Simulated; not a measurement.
# TiPd (Pm-3m): settings compared, part 2 of 2

## Step 4: Relaxation of cell and atoms, RPBE

input.yaml

```yaml
crystal:
  lattice:
    - [3.18, 0.0, 0.0]
    - [0.0, 3.18, 0.0]
    - [0.0, 0.0, 3.18]
  atoms:
    - { symbol: Pd, position: [0.0, 0.0, 0.0] }
    - { symbol: Ti, position: [0.5, 0.5, 0.5] }
hamiltonian:
  xc: rpbe
  pseudopotentials: { kind: paw }
kpoints:
  mp_grid: { grid: [8, 8, 8] }
scf:
  occupations: { method: fermi_dirac, width: 0.05 }
output:
  forces: true
  stress: true
relax:
  f_tol: 0.01
  max_steps: 40
  cell: { stress_tol: 0.05 }
```

The run is started by

```
$ dft run input.yaml --threads 2 --pin off --max-ram 5632MiB --backend cpu --events-out ev --progress --plain --runs-dir out
```

Wall time 1.3 s (2 threads of AMD EPYC 9R45 (Zen 5), shared host); peak memory 0.37 GiB.

It converged, with:

```yaml
Free_energy: -9485.5295 eV
Relaxed_volume: 16.44 Å³/atom
Relaxed_cell: a = 3.204 Å, b = 3.204 Å, c = 3.204 Å, α = 90.00°, β = 90.00°, γ = 90.00°
Space_group_after_relaxing_to_0.05_Å: Pm-3m (No. 221)
Energy_gained_by_relaxing: 3.6 meV/atom
Ionic_steps: 5
Pressure_after_relaxing: 0.0 GPa
```

Step by step:
```tsv
step	energy change (eV)	largest force (eV/Å)	volume (Å³)
1	0.0000	0.0000	32.16
2	-0.0007	0.0000	33.57
3	-0.0070	0.0000	32.91
4	-0.0070	0.0000	32.88
5	-0.0072	0.0000	32.88
```

Final structure:
```xyz
2
Lattice="3.2037 0.0000 0.0000 0.0000 3.2037 0.0000 0.0000 0.0000 3.2037" Properties=species:S:1:pos:R:3 pbc="T T T"
Pd    0.0000    0.0000    0.0000
Ti    1.6019    1.6019    1.6019
```

Caveat: the plane-wave basis is chosen anew once the cell has moved, so the energies of steps on either side of that aren't comparable; the PAW data sets come from PBE, with cores solved anew for the run's functional, which leaves a small shift of forces and pressure. RPBE and its kin give volumes clearly too large for solids.

## Step 5: Relaxation of cell and atoms, revPBE

Edit input.yaml of step 4 so:

```diff
@@ -9,3 +9,3 @@
 hamiltonian:
-  xc: rpbe
+  xc: revpbe
   pseudopotentials: { kind: paw }
```

The run is started by

```
$ dft run input.yaml --threads 2 --pin off --max-ram 5632MiB --backend cpu --events-out ev --progress --plain --runs-dir out
```

Run time: 1.3 s. Hardware: 2 threads of AMD EPYC 9R45 (Zen 5), shared host; peak memory 0.37 GiB.

It converged, with:

```
Free energy                            : -9482.0578 eV
Relaxed volume                         : 16.33 Å³/atom
Relaxed cell                           : a = 3.196 Å, b = 3.196 Å, c = 3.196 Å, α = 90.00°, β = 90.00°, γ = 90.00°
Space group after relaxing (to 0.05 Å) : Pm-3m (No. 221)
Energy gained by relaxing              : 1.7 meV/atom
Ionic steps                            : 5
Pressure after relaxing                : 0.0 GPa
```

Step by step:
```tsv
step	energy change (eV)	largest force (eV/Å)	volume (Å³)
1	0.0000	0.0000	32.16
2	-0.0001	0.0000	33.13
3	-0.0032	0.0000	32.66
4	-0.0033	0.0000	32.65
5	-0.0034	0.0000	32.65
```

Final structure:
```xyz
2
Lattice="3.1962 0.0000 0.0000 0.0000 3.1962 0.0000 0.0000 0.0000 3.1962" Properties=species:S:1:pos:R:3 pbc="T T T"
Pd    0.0000    0.0000    0.0000
Ti    1.5981    1.5981    1.5981
```

Caveat: the plane-wave basis is chosen anew once the cell has moved, so the energies of steps on either side of that aren't comparable; the PAW data sets come from PBE, with cores solved anew for the run's functional, which leaves a small shift of forces and pressure. revPBE gives volumes clearly too large for solids.

## Step 6: Relaxation of cell and atoms, BLYP

Edit input.yaml of step 5 so:

```diff
@@ -9,3 +9,3 @@
 hamiltonian:
-  xc: revpbe
+  xc: blyp
   pseudopotentials: { kind: paw }
```

Potentials or basis: built-in PAW.

The run is started by

```
$ dft run input.yaml --threads 2 --pin off --max-ram 5632MiB --backend cpu --events-out ev --progress --plain --runs-dir out
```

Output:

```text
Warning: RAYON_NUM_THREADS=2 ignored (pool sized by the plan → 2); use --threads N
Engine: dft, x86_64-unknown-linux-gnu
Pseudopotentials: kind: paw
Pseudopotential: Pd, paw, valence charge 18, recommended cutoff 420 eV (normal), Pd.paw
Pseudopotential: Ti, paw, valence charge 12, recommended cutoff 420 eV (normal), Ti.paw
Functional definition: BLYP
  parameter beta = 0.0042
  parameter a = 0.04918
  parameter b = 0.132
  parameter c = 0.2533
  parameter d = 0.349
  exchange = b88_x(beta = beta)
  correlation = lyp_c(a = a, b = b, c = c, d = d)
Crystal: 2 atoms, lattice volume = 32.157 Å³
Basis set: ecut = 420 eV, 619 PW (Γ), exchange–correlation on 48×48×48 points (8 copies of the dense FFT grid, shifted against one another)
Bands: 19, of which v1, the nominal top of the filled ones, is band 15 counted from 1 (14 counted from 0)
Symmetry: 48 space group operations
Space group: Pm-3m (ITA 221), of the structure as read, at distance tolerance 3.2e-5 Å
k-points: 35 of 512
Non-local potential: Pd, projectors of the file, l = 0: 2, l = 1: 2, l = 2: 2, l = 3: 1
Non-local potential: Ti, projectors of the file, l = 0: 3, l = 1: 2, l = 2: 3, l = 3: 1
PAW form: soft (Blöchl's): semilocal exchange-correlation on the pseudo side does not see the compensation charge
PAW frozen core: Pd, regenerated for the run's functional, and the local potential with it (the file was generated under x = pbe(κ = 0.804, μ = 0.2195149727645171), c = pbe(β = 0.06672455060314922))
PAW frozen core: Ti, regenerated for the run's functional, and the local potential with it (the file was generated under x = pbe(κ = 0.804, μ = 0.2195149727645171), c = pbe(β = 0.06672455060314922))
PAW one-centre angular grid: Pd, 590 points (default); XC on 64 Gauss nodes
PAW one-centre angular grid: Ti, 590 points (default); XC on 64 Gauss nodes
Initial density: superposition of atomic densities (neutral atoms: chi_scale 0, normalization atom), corrected by the library's trained network
[... 70 lines left out ...]
SCF converged after 9 iterations
Free energy (F): -9494.454184 eV
Harris-Foulkes:  -9494.454184 eV  (|F-HF|=0.00e0)
Internal energy: -9494.423336 eV  (E = F + TS)
E sigma→0 (E₀):  -9494.438760 eV
Entropy (-TS):   -0.030848 eV (-15.424 meV/atom)
Fermi energy:    16.593580 eV
--- Per-component energies (eV) ---
  E_band       = -336.376243
  E_kinetic    = 785.366528
  E_local      = -2829.694254  (includes V_loc(G=0)·N_el)
  E_nonlocal   = 221.789829
  E_hartree    = 1155.151003
  E_xc         = -261.907845
  E_vxc        = -327.843794  (∫ρ·V_xc dr)
  E_paw        = -4822.890383  (= ΣΔE_a)
  E_vpaw       = -496.296893  (= ΣTr[D̂ρ^β])
  E_aug_tail   = 0.000335  (compensation charges beyond the density's cutoff)
  E_ewald      = -3742.342311
  E_core_change = 0.103762  (= ΣΔE_core)
  E_smearing   = -0.030848  (= −TS)
  E_closure    = 0.000000  (closes the sum)
  Σ components = -9494.454184   (vs F -9494.454184, Δ=0.00e0)
--- Forces (eV/Å), atoms counted from 1 ---
  atom   1  Pd     0.00000000    -0.00000000     0.00000000
  atom   2  Ti     0.00000000     0.00000000     0.00000000
  max |Σ_I F_I| component: 1.45e-30 eV/Å
--- Stress (GPa, compression-positive) ---
       -0.000038      -0.000000      -0.000000
       -0.000000      -0.000038       0.000000
       -0.000000       0.000000      -0.000038
  P = ⅓ Tr σ = -0.0000 GPa (-0.000 kbar)
--- Relaxed structure (4 steps of the walk, 4 accepted, 1 SCFs on fresh bases) ---
  F+E_penalty+E_count = -9494.45418369 eV   max|allowed force component| = 5.588e-31 eV/Å   (the final SCF, on the basis selected at the relaxed cell)
  cell:  # Å, volume = 33.4217 Å³
    - [3.2211383782299166, 1.3000027124613844e-33, -2.8888949165808538e-34]
    - [1.3000027124613844e-33, 3.2211383782299166, 6.419766481290786e-35]
    - [-2.8888949165808538e-34, 0.0, 3.2211383782299166]
  atoms:
    - { symbol: Pd, position: [-1.6525867476540719e-37, 6.308732784275853e-37, -2.86887952110525e-49] }
    - { symbol: Ti, position: [0.5, 0.5, 0.5] }
```

Run time: 1.3 s. Hardware: 2 threads of AMD EPYC 9R45 (Zen 5), shared host; peak memory 0.35 GiB.

What came out:

| Quantity | Value |
| --- | --- |
| Free energy | -9494.4542 eV |
| Relaxed volume | 16.71 Å³/atom |
| Relaxed cell | a = 3.221 Å, b = 3.221 Å, c = 3.221 Å, α = 90.00°, β = 90.00°, γ = 90.00° |
| Space group after relaxing (to 0.05 Å) | Pm-3m (No. 221) |
| Energy gained by relaxing | 10.8 meV/atom |
| Ionic steps | 5 |
| Pressure after relaxing | 0.0 GPa |

The path:
```
step  energy change (eV)  largest force (eV/Å)  volume (Å³)
   1              0.0000                0.0000        32.16
   2             -0.0033                0.0000        34.64
   3             -0.0211                0.0000        33.50
   4             -0.0213                0.0000        33.42
   5             -0.0216                0.0000        33.42
```

Final structure:
```cif
data_structure
_symmetry_space_group_name_H-M 'P 1'
_symmetry_Int_Tables_number 1
_cell_length_a 3.2211
_cell_length_b 3.2211
_cell_length_c 3.2211
_cell_angle_alpha 90.000
_cell_angle_beta 90.000
_cell_angle_gamma 90.000
_cell_volume 33.42
loop_
_atom_site_label
_atom_site_type_symbol
_atom_site_fract_x
_atom_site_fract_y
_atom_site_fract_z
_atom_site_occupancy
Pd1 Pd 0.00000 0.00000 0.00000 1
Ti1 Ti 0.50000 0.50000 0.50000 1
```

Caveat: the plane-wave basis is chosen anew once the cell has moved, so the energies of steps on either side of that aren't comparable; the PAW data sets come from PBE, with cores solved anew for the run's functional, which leaves a small shift of forces and pressure. BLYP gives volumes clearly too large for solids.

## Step 7: Summary

```tsv
level	pressure (GPa)	relaxed volume (Å³/atom)
LDA	0.0	14.93
PBEsol	0.0	15.38
RPBE	0.0	16.44
revPBE	0.0	16.33
BLYP	0.0	16.71
```

Alike in all rows: task relaxation of cell and atoms; potentials or basis built-in PAW; no spin polarisation; cell relaxed; k mesh 8 × 8 × 8; cutoff (eV) 420; smearing fermi-dirac 0.05 eV.

Caveats: the plane-wave basis is chosen anew once the cell has moved, so the energies of steps on either side of that aren't comparable; the PAW data sets come from PBE, with cores solved anew for the run's functional, which leaves a small shift of forces and pressure.

Total energies depend on the potentials used, so only differences within one code and one set of settings carry meaning.
